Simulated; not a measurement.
# Ti2Co: convergence and cost

This session on Ti2Co sets out to see how the functional moves the results.

Computed with an electronic-structure code (DFT PBEsol, scalar-relativistic, plane waves, PAW for the base; runs at other levels say so in their headings and inputs, unless a step's input says otherwise).

1 further run of the same task is left out (set aside as unsound or not needed).

## Step 1: The starting structure

Symmetry: Fd-3m, No. 227, cubic system. Conventional cell: a = 6.730 Å, b = 6.730 Å, c = 6.730 Å, α = 90.00°, β = 90.00°, γ = 90.00°. Ti (site symmetry -3m) has 6 Ti at 2.38 Å and 6 Co at 2.79 Å in its first shell of neighbours. Co (site symmetry -43m) has 12 Ti at 2.79 Å and 4 Co at 2.91 Å in its first shell of neighbours.

As a file:

```
CELL_PARAMETERS angstrom
0.00000 3.36500 3.36500
3.36500 0.00000 3.36500
3.36500 3.36500 0.00000
ATOMIC_POSITIONS crystal
Ti 0.12500 0.12500 0.12500
Ti 0.62500 0.12500 0.12500
Ti 0.12500 0.12500 0.62500
Ti 0.12500 0.62500 0.12500
Co 0.50000 0.50000 0.50000
Co 0.75000 0.75000 0.75000
```

The structure comes from the Crystallography Open Database; it is used as listed.

## Step 2: The base input

The input, input.yaml:

```yaml
crystal:
  lattice:
    - [0.0, 3.365, 3.365]
    - [3.365, 0.0, 3.365]
    - [3.365, 3.365, 0.0]
  atoms:
    - { symbol: Ti, position: [0.125, 0.125, 0.125] }
    - { symbol: Ti, position: [0.625, 0.125, 0.125] }
    - { symbol: Ti, position: [0.125, 0.125, 0.625] }
    - { symbol: Ti, position: [0.125, 0.625, 0.125] }
    - { symbol: Co, position: [0.5, 0.5, 0.5], spin: 0.65 }
    - { symbol: Co, position: [0.75, 0.75, 0.75], spin: 0.65 }
basis:
  ecutwfc: 420
kpoints:
  mp_grid: { grid: [10, 10, 10] }
hamiltonian:
  xc: pbesol
scf:
  occupations: { method: gaussian, width: 0.1 }
output:
  forces: true
  stress: true
  eigenvalues: true
  populations: true
  write_density: true
  write_potential: true
  elf: true
  volumetric_format: npy
magnetization:
  spin_polarized: true
```

Its results, from an earlier run: -3346.4308 eV/atom at zero smearing, pressure 15.99 GPa, largest force 0.000 eV/Å, no gap on the mesh, site moments Co +0.54 (×2) μB, in 15 SCF cycles and 87 s.

## Step 3: Functional: LDA

Changes to input.yaml since step 2:

```diff
@@ -10,4 +10,4 @@
     - { symbol: Ti, position: [0.125, 0.625, 0.125] }
-    - { symbol: Co, position: [0.5, 0.5, 0.5], spin: 0.65 }
-    - { symbol: Co, position: [0.75, 0.75, 0.75], spin: 0.65 }
+    - { symbol: Co, position: [0.5, 0.5, 0.5], spin: 0.59 }
+    - { symbol: Co, position: [0.75, 0.75, 0.75], spin: 0.59 }
 basis:
@@ -17,3 +17,3 @@
 hamiltonian:
-  xc: pbesol
+  xc: lda
 scf:
@@ -25,6 +25,2 @@
   populations: true
-  write_density: true
-  write_potential: true
-  elf: true
-  volumetric_format: npy
 magnetization:
```

Command:

```console
dft run input.yaml --threads 1 --pin off --max-ram 2560MiB --backend cpu --events-out ev --progress --plain --runs-dir out
```

The log of the run, cut to the lines that bear on the results:

```text
Warning: RAYON_NUM_THREADS=1 ignored (pool sized by the plan → 1); use --threads N
[...]
Pseudopotentials: kind: paw
Pseudopotential: Ti, paw, valence charge 12, recommended cutoff 420 eV (normal), Ti.paw
Pseudopotential: Co, paw, valence charge 17, recommended cutoff 420 eV (normal), Co.paw
Functional definition: SPW92
[...]
Crystal: 6 atoms, lattice volume = 76.205 Å³
Basis set: ecut = 420 eV, 1459 PW (Γ)
Bands: 50, of which v1, the nominal top of the filled ones, is band 41 counted from 1 (40 counted from 0)
Symmetry: 48 space group operations
Space group: Fd-3m (ITA 227), of the structure as read, at distance tolerance 4.2e-5 Å
Magnetic group: BNS 227.128 (UNI 1630), of the structure as read, at distance tolerance 4.2e-5 Å
k-points: 47 of 1000
[...]
Starting moments: Σ|m| = 1.18 μB on 2 of 6 sites
[...]
SCF iter   1: F=—  HF=-19927.735772 eV  |F-HF|=—  |Δ(HF+E_count)|=         —  Δρ=1.55e-1 (↑3.27e-2 ↓1.55e-1)  dr2=2.39e1  dr2_m=3.25e0  M=2.733 μB ∫|m|=3.086 μB  β_m=0.30  ethr=3.10e-3  ⟨swp⟩=4.7  Hψ=15360  notcnv=0
[...]
spin=Collinear: Kerker preconditioning applied to the charge; magnetization (m = ρ↑ − ρ↓) channel mixes plain (no charge-response kernel on spin).
[...]
SCF iter  17: F=-19924.304033 eV  HF=-19924.304033 eV  |F-HF|=2.84e-10  |Δ(HF+E_count)|=  1.46e-11  Δρ=3.39e-7 (↑3.39e-7 ↓2.73e-7)  dr2=3.05e-10  dr2_m=8.97e-13  M=0.671 μB ∫|m|=0.781 μB  ethr=1.00e-12  ⟨swp⟩=6.7  Hψ=13932  notcnv=0
[...]
SCF converged after 17 iterations
Magnetization: 0.6706 μB (41.3353 up, 40.6647 down)
Absolute magnetization: 0.7865 μB (∫|ρ↑−ρ↓|, with the PAW one-centre terms)
Spin contamination: 0.0283 ħ² per cell (⟨S²⟩ above its minimum at these occupations)
Per-site moments (μB) at R_I (Å): [(0.021951605267662405, 0.981508406460752), (0.021951605267662638, 0.981508406460752), (0.021951605267662655, 0.981508406460752), (0.021951605267662575, 0.981508406460752), (0.30278425433367256, 1.1509206245156731), (0.30278425433367256, 1.1509206245156731)]
Free energy (F): -19924.304033 eV
[...]
E sigma→0 (E₀):  -19924.279723 eV
Entropy (-TS):   -0.048621 eV (-8.104 meV/atom)
Fermi energy:    16.817742 eV
[...]
--- Forces (eV/Å), atoms counted from 1 ---
  atom   1  Ti     0.00000000     0.00000000     0.00000000
  atom   2  Ti     0.00000000    -0.00000000    -0.00000000
  atom   3  Ti     0.00000000     0.00000000    -0.00000000
  atom   4  Ti     0.00000000    -0.00000000     0.00000000
  atom   5  Co     0.00000000     0.00000000    -0.00000000
  atom   6  Co    -0.00000000    -0.00000000     0.00000000
[...]
--- Stress (GPa, compression-positive) ---
        9.221005       0.000000       0.000000
        0.000000       9.221005       0.000000
        0.000000       0.000000       9.221005
  P = ⅓ Tr σ = 9.2210 GPa (92.210 kbar)
--- Band table (eV; the first three rows and the last of 94) ---
[...]
--- Löwdin populations: 6 sites ---
  site symbol       q [e]    m [muB]
     0     Ti     11.9683     0.0193
     1     Ti     11.9683     0.0193
     2     Ti     11.9683     0.0193
     3     Ti     11.9683     0.0193
     4     Co     16.6972     0.3045
     5     Co     16.6972     0.3045
  spilling = 0.008933 (of n_electrons = 82.000000)
```

Wall time 86 s (1 thread of Intel Xeon at 2.50GHz (Skylake/Cascade Lake), shared host); peak memory 0.58 GiB.

This run gives -3320.7133 eV/atom at zero smearing, pressure 9.22 GPa and no gap on the mesh. Site moments in spheres: Co +0.30 (×2) μB; cell moment 0.67 μB.

## Step 4: Functional: PBE

Changes to input.yaml since step 3:

```diff
@@ -17,3 +17,3 @@
 hamiltonian:
-  xc: lda
+  xc: pbe
 scf:
@@ -25,2 +25,6 @@
   populations: true
+  write_density: true
+  write_potential: true
+  elf: true
+  volumetric_format: npy
 magnetization:
```

Command:

```console
dft run input.yaml --threads 1 --pin off --max-ram 2560MiB --backend cpu --events-out ev --progress --plain --runs-dir out
```

The log of the run:

```text
Warning: RAYON_NUM_THREADS=1 ignored (pool sized by the plan → 1); use --threads N
Engine: dft, x86_64-unknown-linux-gnu
Pseudopotentials: kind: paw
Pseudopotential: Ti, paw, valence charge 12, recommended cutoff 420 eV (normal), Ti.paw
Pseudopotential: Co, paw, valence charge 17, recommended cutoff 420 eV (normal), Co.paw
Functional definition: PBE
  parameter kappa = 0.804
  parameter beta = 0.06672455060314922
  exchange = pbe_x(kappa = kappa, mu = beta*pi^2/3)
  correlation = pbe_c(beta = beta)
Crystal: 6 atoms, lattice volume = 76.205 Å³
Basis set: ecut = 420 eV, 1459 PW (Γ), exchange–correlation on 64×64×64 points (8 copies of the dense FFT grid, shifted against one another)
Bands: 50, of which v1, the nominal top of the filled ones, is band 41 counted from 1 (40 counted from 0)
Symmetry: 48 space group operations
Space group: Fd-3m (ITA 227), of the structure as read, at distance tolerance 4.2e-5 Å
Magnetic group: BNS 227.128 (UNI 1630), of the structure as read, at distance tolerance 4.2e-5 Å
k-points: 47 of 1000
Non-local potential: Ti, projectors of the file, l = 0: 3, l = 1: 2, l = 2: 3, l = 3: 1
Non-local potential: Co, projectors of the file, l = 0: 3, l = 1: 2, l = 2: 3, l = 3: 1
PAW form: soft (Blöchl's): semilocal exchange-correlation on the pseudo side does not see the compensation charge
PAW one-centre angular grid: Ti, 590 points (default); XC on 64 Gauss nodes
PAW one-centre angular grid: Co, 590 points (default); XC on 64 Gauss nodes
Initial density: superposition of atomic densities (chi_scale 0.1, normalization cell)
Starting moments: Σ|m| = 1.18 μB on 2 of 6 sites
Initial wavefunctions: pseudopotential atomic-orbital guess
Functional: x = pbe(κ = 0.804, μ = 0.2195149727645171), c = pbe(β = 0.06672455060314922)
SCF iter   1: F=—  HF=-20250.610849 eV  |F-HF|=—  |Δ(HF+E_count)|=         —  Δρ=1.54e-1 (↑2.88e-2 ↓1.54e-1)  dr2=2.23e1  dr2_m=3.59e0  M=2.771 μB ∫|m|=3.186 μB  β_m=0.30  ethr=3.10e-3  ⟨swp⟩=4.6  Hψ=15235  notcnv=0
Mixer restart at iter 1: flushing history
preconditioner: auto → Kerker (q_TF=auto, 2.762 Å⁻¹)  [metal: Δε(μ)=0.000 eV  Ē_g=3.578 eV  σ=0.100 eV  W_gap=0.00  n_scr=26 (ndim 8)  ℏωp=24.8 eV  f_vac=0.000  D(μ)=5.06/eV (n_scr^D=58)]
spin=Collinear: Kerker preconditioning applied to the charge; magnetization (m = ρ↑ − ρ↓) channel mixes plain (no charge-response kernel on spin).
SCF iter   2: F=—  HF=-20246.551104 eV  |F-HF|=—  |Δ(HF+E_count)|=    4.06e0  Δρ=5.74e-2 (↑5.74e-2 ↓5.12e-2)  dr2=2.03e0  dr2_m=1.76e0  M=2.505 μB ∫|m|=3.152 μB  β_m=0.36  ethr=3.10e-3  ⟨swp⟩=3.0  Hψ=10428  notcnv=0  defer=202
SCF iter   3: F=—  HF=-20246.499344 eV  |F-HF|=—  |Δ(HF+E_count)|=   5.18e-2  Δρ=2.28e-2 (↑2.28e-2 ↓1.62e-2)  dr2=5.69e-1  dr2_m=1.53e-1  M=2.135 μB ∫|m|=2.838 μB  β_m=0.44  ethr=2.48e-3  ⟨swp⟩=2.2  Hψ=7301  notcnv=0  defer=201
SCF iter   4: F=—  HF=-20246.942155 eV  |F-HF|=—  |Δ(HF+E_count)|=   4.43e-1  Δρ=2.96e-2 (↑7.05e-3 ↓2.96e-2)  dr2=5.28e-1  dr2_m=1.69e-1  M=1.621 μB ∫|m|=2.326 μB  β_m=0.39  ethr=6.94e-4  ⟨swp⟩=2.1  Hψ=6910  notcnv=0  defer=201
SCF iter   5: F=—  HF=-20247.319690 eV  |F-HF|=—  |Δ(HF+E_count)|=   3.78e-1  Δρ=7.33e-3 (↑7.33e-3 ↓6.10e-3)  dr2=5.39e-2  dr2_m=1.77e-2  M=1.544 μB ∫|m|=2.119 μB  β_m=0.61  ethr=6.44e-4  ⟨swp⟩=2.1  Hψ=6933  notcnv=0  defer=201
SCF iter   6: F=—  HF=-20247.475828 eV  |F-HF|=—  |Δ(HF+E_count)|=   1.56e-1  Δρ=3.28e-3 (↑2.45e-3 ↓3.28e-3)  dr2=4.51e-3  dr2_m=4.76e-3  M=1.288 μB ∫|m|=1.722 μB  β_m=0.75  ethr=6.57e-5  ⟨swp⟩=2.8  Hψ=9351  notcnv=0  defer=212
SCF iter   7: F=—  HF=-20247.489497 eV  |F-HF|=—  |Δ(HF+E_count)|=   1.37e-2  Δρ=1.59e-3 (↑1.01e-3 ↓1.59e-3)  dr2=5.13e-4  dr2_m=1.13e-3  M=1.232 μB ∫|m|=1.604 μB  β_m=0.88  ethr=5.50e-6  ⟨swp⟩=2.4  Hψ=8104  notcnv=0  defer=212
SCF iter   8: F=—  HF=-20247.489862 eV  |F-HF|=—  |Δ(HF+E_count)|=   3.64e-4  Δρ=5.45e-4 (↑5.45e-4 ↓4.05e-4)  dr2=6.31e-4  dr2_m=2.58e-5  M=1.234 μB ∫|m|=1.573 μB  β_m=0.94  ethr=6.26e-7  ⟨swp⟩=2.8  Hψ=8883  notcnv=0  defer=212
SCF iter   9: F=—  HF=-20247.489953 eV  |F-HF|=—  |Δ(HF+E_count)|=   9.08e-5  Δρ=2.55e-4 (↑2.55e-4 ↓1.65e-4)  dr2=8.80e-5  dr2_m=9.14e-6  M=1.240 μB ∫|m|=1.571 μB  β_m=0.97  ethr=6.26e-7  ⟨swp⟩=2.0  Hψ=5704  notcnv=0  defer=212
SCF iter  10: F=—  HF=-20247.489959 eV  |F-HF|=—  |Δ(HF+E_count)|=   6.54e-6  Δρ=9.86e-5 (↑2.78e-5 ↓9.86e-5)  dr2=8.30e-6  dr2_m=1.35e-6  M=1.245 μB ∫|m|=1.568 μB  β_m=0.98  ethr=1.07e-7  ⟨swp⟩=2.0  Hψ=6014  notcnv=0  defer=212
SCF iter  11: F=—  HF=-20247.489961 eV  |F-HF|=—  |Δ(HF+E_count)|=   1.98e-6  Δρ=5.67e-5 (↑6.80e-6 ↓5.67e-5)  dr2=2.08e-6  dr2_m=6.39e-7  M=1.247 μB ∫|m|=1.568 μB  β_m=0.96  ethr=1.01e-8  ⟨swp⟩=1.6  Hψ=5505  notcnv=0  defer=212
SCF iter  12: F=—  HF=-20247.489961 eV  |F-HF|=—  |Δ(HF+E_count)|=   2.28e-7  Δρ=1.35e-5 (↑1.35e-5 ↓7.66e-6)  dr2=2.22e-8  dr2_m=7.25e-8  M=1.248 μB ∫|m|=1.569 μB  β_m=0.91  ethr=2.53e-9  ⟨swp⟩=2.0  Hψ=5896  notcnv=0  defer=212
SCF iter  13: F=—  HF=-20247.489961 eV  |F-HF|=—  |Δ(HF+E_count)|=   4.79e-9  Δρ=4.55e-6 (↑1.30e-6 ↓4.55e-6)  dr2=1.93e-8  dr2_m=4.45e-9  M=1.248 μB ∫|m|=1.568 μB  β_m=0.95  ethr=2.71e-11  ⟨swp⟩=2.1  Hψ=8138  notcnv=0  defer=212
SCF iter  14: F=—  HF=-20247.489961 eV  |F-HF|=—  |Δ(HF+E_count)|=   1.20e-9  Δρ=4.98e-7 (↑4.98e-7 ↓2.21e-7)  dr2=1.99e-10  dr2_m=3.73e-11  M=1.248 μB ∫|m|=1.568 μB  β_m=0.98  ethr=2.36e-11  ⟨swp⟩=2.0  Hψ=6023  notcnv=0  defer=212
SCF iter  15: F=-20247.489961 eV  HF=-20247.489961 eV  |F-HF|=2.84e-10  |Δ(HF+E_count)|=  1.27e-10  Δρ=4.15e-7 (↑2.52e-7 ↓4.15e-7)  dr2=3.17e-10  dr2_m=8.02e-12  M=1.248 μB ∫|m|=1.568 μB  ethr=1.00e-12  ⟨swp⟩=9.9  Hψ=23171  notcnv=0
SCF 1 converged in 15 iterations: F = -20247.489961 eV  dr2 = 3.17e-10
SCF converged after 15 iterations
Magnetization: 1.2477 μB (41.6238 up, 40.3762 down)
Absolute magnetization: 1.5872 μB (∫|ρ↑−ρ↓|, with the PAW one-centre terms)
Spin contamination: 0.0729 ħ² per cell (⟨S²⟩ above its minimum at these occupations)
Per-site moments (μB) at R_I (Å): [(0.0397172140545478, 0.981508406460752), (0.03971721405454795, 0.981508406460752), (0.03971721405454789, 0.981508406460752), (0.03971721405454822, 0.981508406460752), (0.5853051700972518, 1.1509206245156731), (0.5853051700972522, 1.1509206245156731)]
Free energy (F): -20247.489961 eV
Harris-Foulkes:  -20247.489961 eV  (|F-HF|=2.84e-10)
Internal energy: -20247.446520 eV  (E = F + TS)
E sigma→0 (E₀):  -20247.468241 eV
Entropy (-TS):   -0.043441 eV (-7.240 meV/atom)
Fermi energy:    17.232167 eV
--- Per-component energies (eV) ---
  E_band       = -932.832738
  E_kinetic    = 2033.830433
  E_local      = -8944.442274  (includes V_loc(G=0)·N_el)
  E_nonlocal   = 944.533491
  E_hartree    = 3807.377494
  E_xc         = -717.254100
  E_vxc        = -910.927825  (∫ρ·V_xc dr)
  E_paw        = -7226.685596  (= ΣΔE_a)
  E_vpaw       = -1670.580944  (= ΣTr[D̂ρ^β])
  E_aug_tail   = 0.000625  (compensation charges beyond the density's cutoff)
  E_ewald      = -10144.806592
  E_smearing   = -0.043441  (= −TS)
  E_closure    = 0.000000  (closes the sum)
  Σ components = -20247.489961   (vs F -20247.489961, Δ=0.00e0)
--- Forces (eV/Å), atoms counted from 1 ---
  atom   1  Ti     0.00000000     0.00000000     0.00000000
  atom   2  Ti     0.00000000    -0.00000000    -0.00000000
  atom   3  Ti     0.00000000    -0.00000000    -0.00000000
  atom   4  Ti     0.00000000    -0.00000000     0.00000000
  atom   5  Co    -0.00000000    -0.00000000     0.00000000
  atom   6  Co    -0.00000000    -0.00000000     0.00000000
  max |Σ_I F_I| component: 6.94e-18 eV/Å
--- Stress (GPa, compression-positive) ---
       23.774513       0.000000      -0.000000
        0.000000      23.774513      -0.000000
        0.000000      -0.000000      23.774513
  P = ⅓ Tr σ = 23.7745 GPa (237.745 kbar)
--- Band table (eV; the first three rows and the last of 94) ---
  k-point 0 ↑: bands = ["-77.6174", "-77.6135", "-40.8778", "-40.8778", "-40.8778", "-40.8623", "-40.8623", "-40.8623", "-39.0380", "-38.3195", "-38.3195", "-38.3195", "-17.1303", "-15.6836", "-15.6836", "-15.6836", "-15.2150", "-15.2150", "-14.1428", "-14.1428", "-14.1428", "-13.9126", "-13.9126", "-13.9126", "10.6869", "12.8696", "14.5242", "14.5242", "14.5242", "14.8988", "14.8988", "14.8988", "15.4813", "15.4813", "15.8980", "15.8980", "15.8980", "16.0098", "16.0098", "17.1040", "17.1040", "17.1040", "17.1336", "17.1336", "21.2272", "21.2272", "21.2272", "21.5059", "21.5059", "21.5059"]
  k-point 1 ↑: bands = ["-77.6173", "-77.6135", "-40.8780", "-40.8780", "-40.8778", "-40.8625", "-40.8622", "-40.8622", "-39.0254", "-38.3335", "-38.3196", "-38.3196", "-17.0851", "-15.6733", "-15.6625", "-15.6625", "-15.2054", "-15.2054", "-14.1698", "-14.1698", "-14.1427", "-13.9819", "-13.9216", "-13.9216", "10.8061", "12.9777", "14.5550", "14.5550", "14.5651", "14.7320", "14.9443", "14.9443", "15.5088", "15.5088", "15.9134", "15.9134", "15.9442", "16.0370", "16.0370", "17.0881", "17.1014", "17.1014", "17.1751", "17.1751", "20.9016", "21.0086", "21.0086", "21.2098", "21.2613", "21.2613"]
  k-point 2 ↑: bands = ["-77.6171", "-77.6138", "-40.8783", "-40.8783", "-40.8777", "-40.8631", "-40.8618", "-40.8618", "-38.9900", "-38.3729", "-38.3198", "-38.3198", "-16.9609", "-15.6368", "-15.6075", "-15.6075", "-15.1710", "-15.1710", "-14.2562", "-14.2562", "-14.1786", "-14.1425", "-13.9382", "-13.9382", "11.1531", "13.2634", "14.3868", "14.6306", "14.6306", "14.6751", "15.0728", "15.0728", "15.5476", "15.5476", "15.9693", "15.9908", "15.9908", "16.1103", "16.1103", "17.0419", "17.0528", "17.0528", "17.3683", "17.3683", "19.9755", "20.3141", "20.3141", "20.8722", "21.0921", "21.0921"]
  k-point 46 ↓: bands = ["-76.9280", "-76.9280", "-40.2101", "-40.2101", "-40.1984", "-40.1984", "-40.1873", "-40.1873", "-38.6472", "-38.6472", "-38.2816", "-38.2816", "-15.9088", "-15.9088", "-15.2341", "-15.2341", "-14.8664", "-14.8664", "-14.8213", "-14.8213", "-14.3946", "-14.3946", "-14.0867", "-14.0867", "13.6813", "13.6813", "14.7186", "14.7186", "15.5574", "15.5574", "15.6741", "15.6741", "16.1250", "16.1250", "16.2065", "16.2065", "16.5814", "16.5814", "17.0462", "17.0462", "17.1342", "17.1342", "18.1746", "18.1746", "18.6470", "18.6470", "19.1415", "19.1415", "19.8883", "19.8883"]
--- Löwdin populations: 6 sites ---
  site symbol       q [e]    m [muB]
     0     Ti     11.9705     0.0281
     1     Ti     11.9705     0.0281
     2     Ti     11.9705     0.0281
     3     Ti     11.9705     0.0281
     4     Co     16.6798     0.5890
     5     Co     16.6798     0.5890
  spilling = 0.009247 (of n_electrons = 82.000000)
```

It took 87 s on 1 thread of Intel Xeon at 2.50GHz (Skylake/Cascade Lake), shared host; peak memory 0.61 GiB.

Site by site:

| atom | moment in the atom's sphere (μB) | Löwdin electrons |
| --- | --- | --- |
| Ti1 | 0.04 | 11.97 |
| Ti2 | 0.04 | 11.97 |
| Ti3 | 0.04 | 11.97 |
| Ti4 | 0.04 | 11.97 |
| Co5 | 0.59 | 16.68 |
| Co6 | 0.59 | 16.68 |

The Löwdin counts miss 0.76 of the 82 electrons, which the atomic orbitals do not span, so they are no charges.

Axes a, b and c in the maps are those of this run's conventional cell (a, b, c = 6.730, 6.730, 6.730 Å).

Density in a lattice plane of the grid's cell (edges 6.73 and 6.73 Å, at 0.125 of the third edge), which holds Ti.

Values in e/Å³, 12 rows by 12 columns:
```
0.71 0.29 0.26 0.23 0.21 0.27 0.42 0.33 0.26 0.76 6.94 7.07
0.63 0.26 0.33 0.43 0.27 0.21 0.23 0.26 0.28 0.83 6.89 6.94
0.24 0.23 0.43 0.95 0.43 0.23 0.24 0.76 0.83 0.41 0.83 0.76
0.23 0.21 0.27 0.43 0.33 0.26 0.63 6.94 6.89 0.83 0.28 0.26
0.43 0.27 0.21 0.23 0.26 0.29 0.71 7.06 6.94 0.76 0.26 0.33
0.97 0.43 0.23 0.24 0.63 0.71 0.39 0.71 0.63 0.24 0.23 0.42
0.42 0.33 0.26 0.76 6.94 7.07 0.71 0.29 0.26 0.23 0.21 0.27
0.23 0.26 0.28 0.83 6.89 6.94 0.63 0.26 0.33 0.43 0.27 0.21
0.24 0.76 0.83 0.41 0.83 0.76 0.24 0.23 0.43 0.95 0.43 0.23
0.63 6.94 6.89 0.83 0.28 0.26 0.23 0.21 0.27 0.43 0.33 0.26
0.71 7.06 6.94 0.76 0.26 0.33 0.43 0.27 0.21 0.23 0.26 0.29
0.39 0.71 0.63 0.24 0.23 0.42 0.97 0.43 0.23 0.24 0.63 0.71
```
Columns run along the first of these edges and rows up along the second, over one cell in 12 and 12 even steps from the bottom left corner. Atoms in the plane (fractional): Ti at (0.12, 0.12), Ti at (0.63, 0.63), Ti at (0.38, 0.38), Ti at (0.88, 0.88).

ELF in the same plane.

Ten even steps from '0' (0.12) to '9' (0.61):
```
113222465300112551169996
326765444421135761395059
316753112444457762495059
015521101355422221269996
035311111353003431013420
455310112551069996212222
444421135761395059426775
112444456762395059316753
100356422231169996115521
211354002431013420045311
112551169996113222465300
135761395059326765444421
457762495059316753112444
422221269996015521101355
003431013420035311111353
069996212222455310112551
395059426775444421135761
395059316753112444456762
169996115521100356422231
013420045311211354002431
```
Columns run along the first of these edges and rows up along the second, over one cell in 24 and 20 even steps from the bottom left corner. Atoms in the plane (fractional): Ti at (0.12, 0.12), Ti at (0.63, 0.63), Ti at (0.38, 0.38), Ti at (0.88, 0.88).

Both are smooth fields of the valence electrons: close to the nuclei they are not physical.

Spin density (up less down) in a lattice plane of the grid's cell (edges 6.73 and 6.73 Å, at 0.125 of the third edge), which holds Ti.

Values in e/Å³, 12 rows by 12 columns:
```
 0.01  0.00 -0.01  0.00  0.00  0.00  0.01  0.00 -0.01 -0.01  0.01  0.03
-0.01 -0.01  0.00  0.01  0.00  0.00  0.00 -0.01  0.00  0.01  0.03  0.01
 0.00  0.00  0.01  0.02  0.01  0.00  0.00 -0.01  0.01  0.01  0.01 -0.01
 0.00  0.00  0.00  0.01  0.00 -0.01 -0.01  0.01  0.03  0.01  0.00 -0.01
 0.01  0.00  0.00  0.00 -0.01  0.00  0.01  0.03  0.01 -0.01 -0.01  0.00
 0.02  0.01  0.00  0.00 -0.01  0.01  0.01  0.01 -0.01  0.00  0.00  0.01
 0.01  0.00 -0.01 -0.01  0.01  0.03  0.01  0.00 -0.01  0.00  0.00  0.00
 0.00 -0.01  0.00  0.01  0.03  0.01 -0.01 -0.01  0.00  0.01  0.00  0.00
 0.00 -0.01  0.01  0.01  0.01 -0.01  0.00  0.00  0.01  0.02  0.01  0.00
-0.01  0.01  0.03  0.01  0.00 -0.01  0.00  0.00  0.00  0.01  0.00 -0.01
 0.01  0.03  0.01 -0.01 -0.01  0.00  0.01  0.00  0.00  0.00 -0.01  0.00
 0.01  0.01 -0.01  0.00  0.00  0.01  0.02  0.01  0.00  0.00 -0.01  0.01
```
Columns run along the first of these edges and rows up along the second, over one cell in 12 and 12 even steps from the bottom left corner. Atoms in the plane (fractional): Ti at (0.12, 0.12), Ti at (0.63, 0.63), Ti at (0.38, 0.38), Ti at (0.88, 0.88).

Outside the cores ELF peaks at 0.53 between the atoms, 1.5 Å from Co; 0.52 beside Co, off the lines to its neighbours, 1.4 Å from Co.

Result: -3374.5780 eV/atom at zero smearing, pressure 23.77 GPa and no gap on the mesh. Site moments in spheres: Co +0.59 (×2) μB; cell moment 1.25 μB.

[end of part 1 of 2]
